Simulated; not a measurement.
The system is ScF3.

```
Sc F
1.0
     4.01245    0.00000    0.00000
     0.00000    4.01245    0.00000
     0.00000    0.00000    4.01245
Sc F
1 3
Cartesian
  0.0000 0.0000 0.0000
  0.0000 0.0000 2.0062
  0.0000 2.0062 0.0000
  2.0062 0.0000 0.0000
```

Base run:

```yaml
Program: an electronic-structure code
Functional: r2SCAN
Potentials_or_basis: built-in PAW
Cutoff: "500 eV (not typed: the program's choice for these potentials)"
k_mesh: 7 × 7 × 7
Occupations: fermi-dirac, width 0.05 eV
Spin: no spin polarisation
Hubbard_terms: Sc d U = 3 eV
```

Its results: band gap on the k mesh 7.85 eV, indirect (least direct gap 8.37 eV); pressure 3.7 GPa.

Task: After a change of settings the same cell gave: band gap on the k mesh 8.40 eV, indirect (least direct gap 8.94 eV); pressure 6.2 GPa. Which change was it?
A. hubbard terms from Sc d U = 3 eV to none; hubbard projectors from ortho-atomic (the default) to none
B. hubbard terms from Sc d U = 3 eV to Sc d U = 6 eV
C. hubbard terms from Sc d U = 3 eV to Sc d U = 4 eV

Result: B.

Caveats: odd divisions of the mesh miss points on the zone boundary, where band edges often lie, so the gap on the mesh can be too wide; the PAW data sets come from PBE, with cores solved anew for the run's functional, which leaves a small shift of forces and pressure; the density of states is complete only up to the lowest level of the last band computed.

Timing: 8 timed runs behind this (inputs of 4 atoms) took 5 to 5.8 s of wall time each (median 5.6 s), on 2 threads of Arm Neoverse V2. Launch command: `dft run input.yaml --threads 2 --pin off --max-ram 5632MiB --backend cpu --events-out ev --progress --plain --runs-dir out`. The hosts were shared, so the times are rough. The program was a development build.
